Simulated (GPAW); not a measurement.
# CuAu (P4/mmm) in GPAW: further runs

One crystal, CuAu, is run at these levels: PBEsol; tasks: relaxation of cell and atoms.

Program: GPAW 26.7.0. These are calculated values, not measurements. Logs are shortened: lines on timing, memory, paths and dates and some standing lists are left out, and cuts for length are marked. The log counts tension as positive stress, the text compression.

### Step 1. The structure

The structure is tetragonal, space group P4/mmm (No. 123). The conventional cell has a = 2.811 Å, b = 2.811 Å, c = 3.685 Å, α = 90.00°, β = 90.00°, γ = 90.00°. Around Au (site symmetry 4/mmm) lie 8 Cu at 2.71 Å and 4 Au at 2.81 Å. Cu (site symmetry 4/mmm) has 8 Au at 2.71 Å and 4 Cu at 2.81 Å as nearest neighbours.

### Step 2. Relaxation of cell and atoms, PBEsol, target pressure 5 GPa, at which the enthalpy is minimised

run.py

```python
from ase import Atoms
from ase.filters import FrechetCellFilter
from ase.io import write
from ase.optimize import BFGS
from ase.units import GPa
from gpaw import GPAW, PW, setup_paths

setup_paths.insert(0, '.')

atoms = Atoms(['Au', 'Cu'],
              cell=[[2.8107494552, 0.0, 0.0],
                    [0.0, 2.8107494552, 0.0],
                    [0.0, 0.0, 3.685]],
              scaled_positions=[[0.0, 0.0, 0.0],
                                [0.5, 0.5, 0.5]],
              pbc=True)

calc = GPAW(mode=PW(600),
            xc='PBEsol',
            kpts={'size': (8, 8, 6), 'gamma': True},
            occupations={'name': 'fermi-dirac', 'width': 0.05},
            nbands=23,
            convergence={'density': 1e-05, 'forces': 0.0001},
            maxiter=150,
            txt='gpaw.txt')
atoms.calc = calc
opt = BFGS(FrechetCellFilter(atoms, scalar_pressure=5 * GPa), trajectory='relax.traj', logfile='-')
done = opt.run(fmax=0.02, steps=60)
calc.write('gs.gpw')
write('result.traj', atoms)
print('Converged:', done)
print('Cell:', atoms.cell.cellpar().round(4))
print('Volume:', round(atoms.get_volume(), 4))
print(atoms.get_scaled_positions().round(5))
```

Potentials or basis: PAW data sets generated in the run's folder for this functional, pw.

Started as:

```sh
$ gpaw-setup -f PBEsol Au Cu
$ OMP_NUM_THREADS=1 python run.py
```

gpaw.txt:

```text
__  _  _
 | _ |_)|_||  |
 |__||  | ||/\| - 26.7.0

Input parameters:
  mode=PW(ecut=600.0),
  convergence={'density': 1e-05, 'forces': 0.0001},
  kpts=MonkhorstPack(size=(8, 8, 6), gamma=True),
  maxiter=150,
  nbands=23,
  occupations=Occupations(name='fermi-dirac', width=0.05),
  xc=XC(name='PBEsol')

Diagonalizing LCAO Hamiltonian
Converting LCAO to pw mode
   .------.
  /|      |
 * |      |
 | |  Cu  |
 | |      |
 | .------.
 |/      /
 Au-----*

Atoms  # Å, Bohr magnetons
|   | symbol |        x |        y |        z |    initial magnetic moments |
|---|--------|----------|----------|----------|-----------------------------|
| 0 |     Au | 0.000000 | 0.000000 | 0.000000 | ( 0.0000,  0.0000,  0.0000) |
| 1 |     Cu | 1.405375 | 1.405375 | 1.842500 | ( 0.0000,  0.0000,  0.0000) |

Unit cell  # Å
| periodic |        x |        y |        z |  lengths |    angles |
|----------|----------|----------|----------|----------|-----------|
|      yes | 2.810749 | 0.000000 | 0.000000 | 2.810749 | 90.000000 |
|      yes | 0.000000 | 2.810749 | 0.000000 | 2.810749 | 90.000000 |
|      yes | 0.000000 | 0.000000 | 3.685000 | 3.685000 | 90.000000 |

Number of symmetries: 16
Symmetry operations  # r_c * U_cc + t_c -> r_c
|    | kind |            matrix            |
|----|------|------------------------------|
|  0 |  E   |  1, 0, 0,  0, 1, 0,  0, 0, 1 |
|  1 |  σ   |  1, 0, 0,  0, 1, 0,  0, 0,-1 |
|  2 |  σ   |  1, 0, 0,  0,-1, 0,  0, 0, 1 |
|  3 |  C2  |  1, 0, 0,  0,-1, 0,  0, 0,-1 |
|  4 |  σ   |  0, 1, 0,  1, 0, 0,  0, 0, 1 |
|  5 |  C2  |  0, 1, 0,  1, 0, 0,  0, 0,-1 |
|  6 |  C4  |  0, 1, 0, -1, 0, 0,  0, 0, 1 |
|  7 |  S4  |  0, 1, 0, -1, 0, 0,  0, 0,-1 |
|  8 |  C4  |  0,-1, 0,  1, 0, 0,  0, 0, 1 |
[... 200 lines left out ...]
No gap
No difference between direct/indirect transitions

Stress tensor  # eV/Ang^3
|        x |        y |        z |
|----------|----------|----------|
| 0.000622 | 0.000000 | 0.000000 |
| 0.000000 | 0.000622 | 0.000000 |
| 0.000000 | 0.000000 | 0.016471 |

Forces  # eV/Ang
|        x |       y |       z |
|----------|---------|---------|
| -0.00000 | 0.00000 | 0.00000 |  # Au   0
| -0.00000 | 0.00000 | 0.00000 |  # Cu   1

Interpolating wave functions to new cell
   .------.
  /|      |
 * |      |
 | |  Cu  |
 | |      |
 | .------.
 |/      /
 Au-----*

Atoms  # Å, Bohr magnetons
|   | symbol |         x |        y |        z |    initial magnetic moments |
|---|--------|-----------|----------|----------|-----------------------------|
| 0 |     Au | -0.000000 | 0.000000 | 0.000000 | ( 0.0000,  0.0000,  0.0000) |
| 1 |     Cu |  1.400731 | 1.400731 | 1.833389 | ( 0.0000,  0.0000,  0.0000) |

Unit cell  # Å
| periodic |        x |        y |        z |  lengths |    angles |
[... 255 lines left out ...]
|  0 |  E   |  1, 0, 0,  0, 1, 0,  0, 0, 1 |
|  1 |  σ   |  1, 0, 0,  0, 1, 0,  0, 0,-1 |
|  2 |  σ   |  1, 0, 0,  0,-1, 0,  0, 0, 1 |
|  3 |  C2  |  1, 0, 0,  0,-1, 0,  0, 0,-1 |
|  4 |  σ   |  0, 1, 0,  1, 0, 0,  0, 0, 1 |
|  5 |  C2  |  0, 1, 0,  1, 0, 0,  0, 0,-1 |
|  6 |  C4  |  0, 1, 0, -1, 0, 0,  0, 0, 1 |
|  7 |  S4  |  0, 1, 0, -1, 0, 0,  0, 0,-1 |
|  8 |  C4  |  0,-1, 0,  1, 0, 0,  0, 0, 1 |
[... 219 lines left out ...]
       Au

Atoms  # Å, Bohr magnetons
|   | symbol |         x |         y |        z |    initial magnetic moments |
|---|--------|-----------|-----------|----------|-----------------------------|
| 0 |     Au | -0.000000 | -0.000000 | 0.000000 | ( 0.0000,  0.0000,  0.0000) |
| 1 |     Cu |  1.392850 |  1.392850 | 1.810670 | ( 0.0000,  0.0000,  0.0000) |

Unit cell  # Å
| periodic |        x |         y |         z |  lengths |    angles |
|----------|----------|-----------|-----------|----------|-----------|
|      yes | 2.785699 |  0.000000 | -0.000000 | 2.785699 | 90.000000 |
|      yes | 0.000000 |  2.785699 | -0.000000 | 2.785699 | 90.000000 |
|      yes | 0.000000 | -0.000000 |  3.621341 | 3.621341 | 90.000000 |

Number of symmetries: 16
Symmetry operations  # r_c * U_cc + t_c -> r_c
|    | kind |            matrix            |
|----|------|------------------------------|
|  0 |  E   |  1, 0, 0,  0, 1, 0,  0, 0, 1 |
|  1 |  σ   |  1, 0, 0,  0, 1, 0,  0, 0,-1 |
|  2 |  σ   |  1, 0, 0,  0,-1, 0,  0, 0, 1 |
|  3 |  C2  |  1, 0, 0,  0,-1, 0,  0, 0,-1 |
|  4 |  σ   |  0, 1, 0,  1, 0, 0,  0, 0, 1 |
|  5 |  C2  |  0, 1, 0,  1, 0, 0,  0, 0,-1 |
|  6 |  C4  |  0, 1, 0, -1, 0, 0,  0, 0, 1 |
|  7 |  S4  |  0, 1, 0, -1, 0, 0,  0, 0,-1 |
|  8 |  C4  |  0,-1, 0,  1, 0, 0,  0, 0, 1 |
[... 693 lines left out ...]
Stress tensor  # eV/Ang^3
|         x |         y |         z |
|-----------|-----------|-----------|
| -0.027250 |  0.000000 |  0.000000 |
|  0.000000 | -0.027250 | -0.000000 |
|  0.000000 | -0.000000 | -0.023021 |

Forces  # eV/Ang
|       x |        y |       z |
|---------|----------|---------|
| 0.00000 |  0.00000 | 0.00000 |  # Au   0
| 0.00000 | -0.00000 | 0.00000 |  # Cu   1

Interpolating wave functions to new cell

           Cu
[... 231 lines left out ...]
Stress tensor  # eV/Ang^3
|         x |         y |         z |
|-----------|-----------|-----------|
| -0.062269 | -0.000000 |  0.000000 |
| -0.000000 | -0.062269 | -0.000000 |
|  0.000000 | -0.000000 | -0.054681 |

Forces  # eV/Ang
|       x |       y |       z |
|---------|---------|---------|
| 0.00000 | 0.00000 | 0.00000 |  # Au   0
| 0.00000 | 0.00000 | 0.00000 |  # Cu   1

Interpolating wave functions to new cell

           Cu
[... 478 lines left out ...]
Stress tensor  # eV/Ang^3
|         x |         y |         z |
|-----------|-----------|-----------|
| -0.019292 |  0.000000 |  0.000000 |
|  0.000000 | -0.019292 | -0.000000 |
|  0.000000 | -0.000000 | -0.051845 |

Forces  # eV/Ang
|       x |        y |       z |
|---------|----------|---------|
| 0.00000 | -0.00000 | 0.00000 |  # Au   0
| 0.00000 |  0.00000 | 0.00000 |  # Cu   1

Interpolating wave functions to new cell

            Cu
[... 230 lines left out ...]
Stress tensor  # eV/Ang^3
|         x |         y |         z |
|-----------|-----------|-----------|
| -0.036886 |  0.000000 |  0.000000 |
|  0.000000 | -0.036886 | -0.000000 |
|  0.000000 | -0.000000 | -0.038184 |

Forces  # eV/Ang
|        x |        y |       z |
|----------|----------|---------|
|  0.00000 |  0.00000 | 0.00000 |  # Au   0
| -0.00000 | -0.00000 | 0.00000 |  # Cu   1

Interpolating wave functions to new cell

            Cu
[... 229 lines left out ...]
Stress tensor  # eV/Ang^3
|         x |         y |         z |
|-----------|-----------|-----------|
| -0.034211 |  0.000000 |  0.000000 |
|  0.000000 | -0.034211 | -0.000000 |
|  0.000000 | -0.000000 | -0.034872 |

Forces  # eV/Ang
|        x |        y |       z |
|----------|----------|---------|
| -0.00000 | -0.00000 | 0.00000 |  # Au   0
|  0.00000 |  0.00000 | 0.00000 |  # Cu   1

Interpolating wave functions to new cell

            Cu
[... 237 lines left out ...]
Forces  # eV/Ang
|        x |       y |       z |
|----------|---------|---------|
| -0.00000 | 0.00000 | 0.00000 |  # Au   0
|  0.00000 | 0.00000 | 0.00000 |  # Cu   1

# Writing to gs.gpw (mode='')
```

stdout:

```text
Step          Energy          fmax
BFGS:    0       -7.253907        0.694018
BFGS:    1       -7.264575        0.513940
BFGS:    2       -7.273383        0.122229
BFGS:    3       -7.273956        0.119727
BFGS:    4       -7.281824        0.167897
BFGS:    5       -7.283302        0.115540
BFGS:    6       -7.285720        0.425456
BFGS:    7       -7.291830        0.337763
BFGS:    8       -7.260025        0.290136
BFGS:    9       -7.299421        0.097159
BFGS:   10       -7.299832        0.051152
BFGS:   11       -7.300042        0.000587
Converged: True
Cell: [ 3.0174  3.0174  3.0743 90.     90.     90.    ]
Volume: 27.9913
[[0.  0.  0. ]
 [0.5 0.5 0.5]]
```

It took 4.5 min on 1 thread of Arm Neoverse V1, shared host; peak memory 0.31 GiB.

What came out:

* Free energy: -8.1736 eV
* Relaxed volume: 14.00 Å³/atom
* Relaxed cell: a = 3.017 Å, b = 3.017 Å, c = 3.074 Å, α = 90.00°, β = 90.00°, γ = 90.00°
* Space group after relaxing (to 0.05 Å): P4/mmm (No. 123)
* Energy change on relaxing (the enthalpy is what falls): -5.7 meV/atom
* Ionic steps: 12
* Pressure after relaxing: 5.0 GPa
* Band gap on the k mesh: none (metal or under the smearing width)

Step by step:
```
step  energy change (eV)  largest force (eV/Å)  pressure (GPa)  volume (Å³)
   1              0.0000                0.0000           -0.95        29.11
   2             -0.0002                0.0000            0.99        28.78
   3              0.0128                0.0000            5.51        28.08
   4              0.0115                0.0000            5.36        28.10
   5             -0.0035                0.0000            3.45        28.35
   6             -0.0012                0.0000            4.14        28.23
   7              0.0227                0.0000            9.57        27.39
   8              0.0119                0.0000            8.46        27.53
   9              0.0238                0.0000            4.83        28.12
  10             -0.0067                0.0000            5.98        27.85
  11             -0.0091                0.0000            5.52        27.92
  12             -0.0115                0.0000            5.00        27.99
```

Final structure:
```cif
data_structure
_symmetry_space_group_name_H-M 'P 1'
_symmetry_Int_Tables_number 1
_cell_length_a 3.0174
_cell_length_b 3.0174
_cell_length_c 3.0743
_cell_angle_alpha 90.000
_cell_angle_beta 90.000
_cell_angle_gamma 90.000
_cell_volume 27.99
loop_
_atom_site_label
_atom_site_type_symbol
_atom_site_fract_x
_atom_site_fract_y
_atom_site_fract_z
_atom_site_occupancy
Au1 Au 0.00000 0.00000 0.00000 1
Cu1 Cu 0.50000 0.50000 0.50000 1
```

Levels at points of the mesh, in eV from the Fermi level:
| k point | band 7 | band 8 | band 9 | band 10 | band 11 | band 12 | band 13 | band 14 | band 15 | band 16 |
| --- | --- | --- | --- | --- | --- | --- | --- | --- | --- | --- |
| (0.00, 0.00, 0.00) | -2.25 | -2.16 | -1.51 | -1.48 | -1.48 | 6.73 | 7.35 | 7.35 | 12.79 | 14.86 |
| (0.00, 0.00, 0.50) | -3.12 | -2.65 | -2.65 | -2.28 | -1.62 | -1.58 | 13.44 | 13.90 | 13.90 | 14.70 |
| (0.50, 0.00, 0.00) | -3.09 | -2.71 | -2.66 | -2.30 | -1.46 | -1.34 | 13.24 | 13.48 | 14.08 | 14.39 |
| (0.50, 0.00, 0.50) | -2.20 | -1.97 | -1.26 | -1.26 | -0.85 | -0.84 | 3.14 | 5.52 | 14.20 | 15.15 |
| (0.50, 0.50, 0.00) | -2.12 | -1.95 | -1.24 | -1.24 | -0.72 | -0.72 | 3.34 | 5.70 | 13.72 | 14.78 |
| (0.50, 0.50, 0.50) | -2.47 | -2.36 | -1.96 | -1.93 | 5.02 | 5.35 | 5.90 | 5.90 | 6.00 | 8.24 |

Caveat: with these Cu and Au data sets, volumes or pressures lay over 1.5 % or 2 GPa off other programs in two to four cells of ten; the real-space grid changes only in steps as the cell moves.

### Step 3. Relaxation of cell and atoms, PBEsol, target pressure 10 GPa, at which the enthalpy is minimised

run.py, as its differences from that of step 2:

```diff
@@ -26,3 +26,3 @@
 atoms.calc = calc
-opt = BFGS(FrechetCellFilter(atoms, scalar_pressure=5 * GPa), trajectory='relax.traj', logfile='-')
+opt = BFGS(FrechetCellFilter(atoms, scalar_pressure=10 * GPa), trajectory='relax.traj', logfile='-')
 done = opt.run(fmax=0.02, steps=60)
```

Potentials or basis: PAW data sets generated in the run's folder for this functional, pw.

Started as:

```sh
$ gpaw-setup -f PBEsol Au Cu
$ OMP_NUM_THREADS=1 python run.py
```

gpaw.txt:

```text
__  _  _
 | _ |_)|_||  |
 |__||  | ||/\| - 26.7.0

Input parameters:
  mode=PW(ecut=600.0),
  convergence={'density': 1e-05, 'forces': 0.0001},
  kpts=MonkhorstPack(size=(8, 8, 6), gamma=True),
  maxiter=150,
  nbands=23,
  occupations=Occupations(name='fermi-dirac', width=0.05),
  xc=XC(name='PBEsol')

Diagonalizing LCAO Hamiltonian
Converting LCAO to pw mode
   .------.
  /|      |
 * |      |
 | |  Cu  |
 | |      |
 | .------.
 |/      /
 Au-----*

Atoms  # Å, Bohr magnetons
|   | symbol |        x |        y |        z |    initial magnetic moments |
|---|--------|----------|----------|----------|-----------------------------|
| 0 |     Au | 0.000000 | 0.000000 | 0.000000 | ( 0.0000,  0.0000,  0.0000) |
| 1 |     Cu | 1.405375 | 1.405375 | 1.842500 | ( 0.0000,  0.0000,  0.0000) |

Unit cell  # Å
[... 1958 lines left out ...]
|---------|----------|---------|
| 0.00000 |  0.00000 | 0.00000 |  # Au   0
| 0.00000 | -0.00000 | 0.00000 |  # Cu   1

Interpolating wave functions to new cell

           Cu
[... 991 lines left out ...]
Atoms  # Å, Bohr magnetons
|   | symbol |        x |        y |        z |    initial magnetic moments |
|---|--------|----------|----------|----------|-----------------------------|
| 0 |     Au | 0.000000 | 0.000000 | 0.000000 | ( 0.0000,  0.0000,  0.0000) |
| 1 |     Cu | 1.496735 | 1.496735 | 1.524348 | ( 0.0000,  0.0000,  0.0000) |

Unit cell  # Å
| periodic |         x |        y |        z |  lengths |    angles |
|----------|-----------|----------|----------|----------|-----------|
|      yes |  2.993471 | 0.000000 | 0.000000 | 2.993471 | 90.000000 |
|      yes | -0.000000 | 2.993471 | 0.000000 | 2.993471 | 90.000000 |
|      yes |  0.000000 | 0.000000 | 3.048697 | 3.048697 | 90.000000 |

Number of symmetries: 16
Symmetry operations  # r_c * U_cc + t_c -> r_c
|    | kind |            matrix            |
|----|------|------------------------------|
|  0 |  E   |  1, 0, 0,  0, 1, 0,  0, 0, 1 |
|  1 |  σ   |  1, 0, 0,  0, 1, 0,  0, 0,-1 |
|  2 |  σ   |  1, 0, 0,  0,-1, 0,  0, 0, 1 |
|  3 |  C2  |  1, 0, 0,  0,-1, 0,  0, 0,-1 |
|  4 |  σ   |  0, 1, 0,  1, 0, 0,  0, 0, 1 |
|  5 |  C2  |  0, 1, 0,  1, 0, 0,  0, 0,-1 |
|  6 |  C4  |  0, 1, 0, -1, 0, 0,  0, 0, 1 |
|  7 |  S4  |  0, 1, 0, -1, 0, 0,  0, 0,-1 |
|  8 |  C4  |  0,-1, 0,  1, 0, 0,  0, 0, 1 |
[... 208 lines left out ...]
Forces  # eV/Ang
|        x |        y |       z |
|----------|----------|---------|
| -0.00000 | -0.00000 | 0.00000 |  # Au   0
| -0.00000 |  0.00000 | 0.00000 |  # Cu   1

# Writing to gs.gpw (mode='')
```

Run time: 4.6 min. Hardware: 1 thread of Arm Neoverse V1, shared host; peak memory 0.31 GiB.

What came out:

| Item | Value |
| --- | --- |
| Free energy | -8.1416 eV |
| Relaxed volume | 13.66 Å³/atom |
| Relaxed cell | a = 2.993 Å, b = 2.993 Å, c = 3.049 Å, α = 90.00°, β = 90.00°, γ = 90.00° |
| Space group after relaxing (to 0.05 Å) | P4/mmm (No. 123) |
| Energy change on relaxing (the enthalpy is what falls) | +10.3 meV/atom |
| Ionic steps | 13 |
| Pressure after relaxing | 10.1 GPa |
| Band gap on the k mesh | none (metal or under the smearing width) |

Step by step:
| step | energy change (eV) | largest force (eV/Å) | pressure (GPa) | volume (Å³) |
| --- | --- | --- | --- | --- |
| 1 | 0.0000 | 0.0000 | -0.95 | 29.11 |
| 2 | 0.0033 | 0.0000 | 2.73 | 28.50 |
| 3 | 0.0500 | 0.0000 | 10.90 | 27.37 |
| 4 | 0.0436 | 0.0000 | 10.19 | 27.46 |
| 5 | 0.0339 | 0.0000 | 9.20 | 27.58 |
| 6 | 0.0226 | 0.0000 | 8.12 | 27.71 |
| 7 | 0.0232 | 0.0000 | 8.38 | 27.66 |
| 8 | 0.0304 | 0.0000 | 9.52 | 27.49 |
| 9 | 0.0610 | 0.0000 | 14.13 | 26.86 |
| 10 | 0.1277 | 0.0000 | 18.39 | 26.46 |
| 11 | 0.0475 | 0.0000 | 13.10 | 26.97 |
| 12 | 0.0383 | 0.0000 | 12.18 | 27.07 |
| 13 | 0.0205 | 0.0000 | 10.10 | 27.32 |

Final structure:
```xyz
2
Lattice="2.9935 0.0000 0.0000 0.0000 2.9935 0.0000 0.0000 0.0000 3.0487" Properties=species:S:1:pos:R:3 pbc="T T T"
Au    0.0000    0.0000    0.0000
Cu    1.4967    1.4967    1.5243
```

Caveat: with these Cu and Au data sets, volumes or pressures lay over 1.5 % or 2 GPa off other programs in two to four cells of ten; the real-space grid changes only in steps as the cell moves. The run has no spin-orbit coupling, so splittings on Au are missing.

### Step 4. Relaxation of cell and atoms, PBEsol, target pressure 20 GPa, at which the enthalpy is minimised

run.py, as its differences from that of step 3:

```diff
@@ -26,3 +26,3 @@
 atoms.calc = calc
-opt = BFGS(FrechetCellFilter(atoms, scalar_pressure=10 * GPa), trajectory='relax.traj', logfile='-')
+opt = BFGS(FrechetCellFilter(atoms, scalar_pressure=20 * GPa), trajectory='relax.traj', logfile='-')
 done = opt.run(fmax=0.02, steps=60)
```

Started as:

```sh
$ gpaw-setup -f PBEsol Au Cu
$ OMP_NUM_THREADS=1 python run.py
```

Wall time 4.4 min (1 thread of Arm Neoverse V1, shared host); peak memory 0.36 GiB.

Results (log left out):

```
Free energy                                            : -8.0387 eV
Relaxed volume                                         : 13.11 Å³/atom
Relaxed cell                                           : a = 2.953 Å, b = 2.953 Å, c = 3.007 Å, α = 90.00°, β = 90.00°, γ = 90.00°
Space group after relaxing (to 0.05 Å)                 : P4/mmm (No. 123)
Energy change on relaxing (the enthalpy is what falls) : +61.7 meV/atom
Ionic steps                                            : 12
Pressure after relaxing                                : 20.2 GPa
Band gap on the k mesh                                 : none (metal or under the smearing width)
```

The path:
| step | energy change (eV) | largest force (eV/Å) | pressure (GPa) | volume (Å³) |
| --- | --- | --- | --- | --- |
| 1 | 0.0000 | 0.0000 | -0.95 | 29.11 |
| 2 | 0.0197 | 0.0000 | 6.47 | 27.95 |
| 3 | 0.1777 | 0.0000 | 22.41 | 26.14 |
| 4 | 0.1459 | 0.0000 | 19.97 | 26.37 |
| 5 | 0.1414 | 0.0000 | 19.67 | 26.40 |
| 6 | 0.0901 | 0.0000 | 15.99 | 26.74 |
| 7 | 0.0887 | 0.0000 | 16.18 | 26.67 |
| 8 | 0.1258 | 0.0000 | 19.99 | 26.25 |
| 9 | 0.2071 | 0.0000 | 24.63 | 25.88 |
| 10 | 0.1261 | 0.0000 | 20.38 | 26.21 |
| 11 | 0.1254 | 0.0000 | 20.35 | 26.21 |
| 12 | 0.1235 | 0.0000 | 20.19 | 26.23 |

Final structure:
```
CELL_PARAMETERS angstrom
2.95314 0.00000 0.00000
0.00000 2.95314 0.00000
0.00000 0.00000 3.00731
ATOMIC_POSITIONS crystal
Au 0.00000 0.00000 0.00000
Cu 0.50000 0.50000 0.50000
```

Levels at points of the mesh, in eV from the Fermi level:
```csv
k point,band 9,band 10,band 11,band 12,band 13,band 14
"(0.00, 0.00, 0.00)",-1.57,-1.54,-1.54,6.88,7.51,7.51
"(0.00, 0.00, 0.50)",-2.89,-2.48,-1.70,-1.62,13.68,14.45
"(0.50, 0.00, 0.00)",-2.90,-2.50,-1.58,-1.32,13.49,14.03
"(0.50, 0.00, 0.50)",-1.30,-1.29,-1.11,-1.10,3.49,6.01
"(0.50, 0.50, 0.00)",-1.28,-1.28,-0.97,-0.97,3.70,6.20
"(0.50, 0.50, 0.50)",-2.12,-2.08,5.29,5.87,6.10,6.10
```

Caveat: with these Cu and Au data sets, volumes or pressures lay over 1.5 % or 2 GPa off other programs in two to four cells of ten; the real-space grid changes only in steps as the cell moves.

### Step 5. Summary

| cell | target pressure | gap on the mesh (eV) | pressure (GPa) |
| --- | --- | --- | --- |
| relaxed to 5 GPa | 5 GPa | none | 5.0 |
| relaxed to 10 GPa | 10 GPa | none | 10.1 |
| relaxed to 20 GPa | 20 GPa | none | 20.2 |

Alike in all rows: task relaxation of cell and atoms; level PBEsol; potentials or basis PAW data sets generated in the run's folder for this functional, pw; no spin polarisation; k mesh 8 × 8 × 6; cutoff (eV) 600; smearing fermi-dirac 0.05 eV.

Caveats: with these Cu and Au data sets, volumes or pressures lay over 1.5 % or 2 GPa off other programs in two to four cells of ten; the real-space grid changes only in steps as the cell moves.

Total energies depend on the potentials used, so only differences within one code and one set of settings carry meaning.
